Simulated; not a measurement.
AlGaN2: the gap under strain

AlGaN2, P3m1, a = 3.119 Å, c = 5.052 Å. The structure is a Materials Project entry; whether it is the stable form wasn't checked. The program: LDA, PAW, 420 eV, Γ-centred 12×12×6 mesh on 4 atoms, Gaussian smearing 0.02 eV; no spin polarisation. Series: equal strain along all axes, cell held, atoms relaxed; x is the strain in per cent. The gap is sought over the whole zone.

| x (%) | gap y (eV) |
| --- | --- |
| -6.0 | ? |
| -4.0 | 3.990 |
| -2.0 | 3.534 |
| 0.0 | 3.087 |
| 2.0 | 2.654 |
| 4.0 | 2.235 |
| 6.0 | 1.834 |

Q: Fit y = E0 + c1 x + c2 x² to the other rows, give the deformation potential for this strain, and predict the missing gap.

A: Least squares on the rows shown. y = 3.0864 − 0.21931 x + 0.0017277 x². The deformation potential is 100 c1 = -21.93 eV per unit strain of each axis, or a third of that, -7.31 eV, as the usual dE_g/d ln V. At x = -6.0 the fit asked for gives 4.464 eV. The run gave 4.455 eV, so the fit is 0.009 eV too high, 0.34 % of the span of the series, against an rms of 0.001 eV on the fitted rows. The row lies outside the fitted range. With a term in x³ added, a fit to the same known rows predicts 4.454 eV, so most of the miss is curvature that the known rows already hold.

Semilocal functionals give gaps under the measured ones; changes of the gap mostly carry over better.

Timing: 14 of the runs behind this (inputs of 4 atoms) took 9.5 to 27 s of wall time each (median 16 s), on one thread of Intel Xeon at 2.5 GHz (Skylake/Cascade Lake) or virtual AMD Turin (Zen 5). Among them: LDA single point, 12 s; LDA relaxation (6 runs), 18 to 27 s each. Each time covers all that its run computed. The hosts were shared with other jobs. The program was a development build.
